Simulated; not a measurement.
# CsIO3: an axial (c/a) deformation path

One table from this session's results is given with a row withheld; the runs are named, their logs left out.

Method: DFT LDA, scalar-relativistic, plane waves, PAW.

**Starting point**

Symmetry: R3m, No. 160, trigonal system. The conventional cell has a = 6.605 Å, b = 6.605 Å, c = 8.087 Å, α = 90.00°, β = 90.00°, γ = 120.00°. Around Cs (site symmetry 3m) lie 12 O at 3.33 Å. I (site symmetry 3m) has 3 O at 1.89 Å as nearest neighbours. O (site symmetry m) has 1 I at 1.89 Å as nearest neighbours.

As a file:

```cif
data_structure
_symmetry_space_group_name_H-M 'R3m:H'
_symmetry_Int_Tables_number 160
_cell_length_a 6.6051
_cell_length_b 6.6051
_cell_length_c 8.0870
_cell_angle_alpha 90.000
_cell_angle_beta 90.000
_cell_angle_gamma 120.000
_cell_volume 305.55
loop_
_atom_site_label
_atom_site_type_symbol
_atom_site_symmetry_multiplicity
_atom_site_Wyckoff_symbol
_atom_site_fract_x
_atom_site_fract_y
_atom_site_fract_z
_atom_site_occupancy
Cs1 Cs 3 a 0.00000 0.00000 0.31190 1
I1 I 3 a 0.00000 0.00000 0.80330 1
O1 O 9 b 0.13770 0.86230 0.67400 1
```

No relaxation comes first: the listed cell is the starting point.

Set-up of the first run:

At fixed volume and fractional coordinates, lengths along (0.000, 0.000, 1.000) are scaled against those across it; ρ is that ratio over its starting value.

input.yaml

```yaml
crystal:
  lattice:
    - [3.486394966, 2.0128710721, 2.4188708225]
    - [-3.486394966, 2.0128710721, 2.4188708225]
    - [0.0, -4.0257421443, 2.4188708225]
  atoms:
    - { symbol: Cs, position: [0.3119, 0.3119, 0.3119] }
    - { symbol: I, position: [0.8033, 0.8033, 0.8033] }
    - { symbol: O, position: [0.8117, 0.3986, 0.8117] }
    - { symbol: O, position: [0.8117, 0.8117, 0.3986] }
    - { symbol: O, position: [0.3986, 0.8117, 0.8117] }
basis:
  ecutwfc: 420
kpoints:
  mp_grid: { grid: [6, 6, 6] }
hamiltonian:
  xc: lda
scf:
  occupations: { method: gaussian, width: 0.05 }
output:
  forces: true
  stress: true
  eigenvalues: true
```

Among the steps run: Point ρ = 0.850; ρ = 1.200; Point ρ = 0.920; Point ρ = 1.100; ρ = 0.960; Point ρ = 1.050.

One of the session's tables, all rows but one given; the rest of the session is left out.

It belongs to the step «The scan collected». The scan, with free energies counted from the undisturbed cell:

```
    ρ  ΔE (meV/atom)  pressure (GPa)  gap on the mesh (eV)
0.850           23.2            -9.0                  2.36
0.920           -8.2            -8.8                  2.28
0.960           -9.2            -8.6                  2.20
1.000            0.0            -8.4                  2.11
1.050              ?               ?                     ?
1.100           58.9            -7.7                  1.84
1.200          158.6            -7.0                  1.55
```

Q: Estimate the row for ρ = 1.050 from the others.

Worked estimate for «ΔE (meV/atom)». A straight line through the neighbours (1.000, 0.0) and (1.100, 58.9) gives 0.0 + (58.9 − 0.0) × (1.050 − 1.000) / (1.100 − 1.000) = 29.4; a parabola fitted to 4 rows on both sides gives 24.3.

The run gave: ΔE (meV/atom): 23.6; pressure (GPa): -8.0; gap on the mesh (eV): 1.98. In «ΔE (meV/atom)» the line misses by +5.8 and the parabola by +0.7.

Timing: 6 of the runs behind this (LDA single point; inputs of 5 atoms) took 5 to 5.1 s of wall time each (median 5 s), on one thread (processor not recorded). The program was a development build.
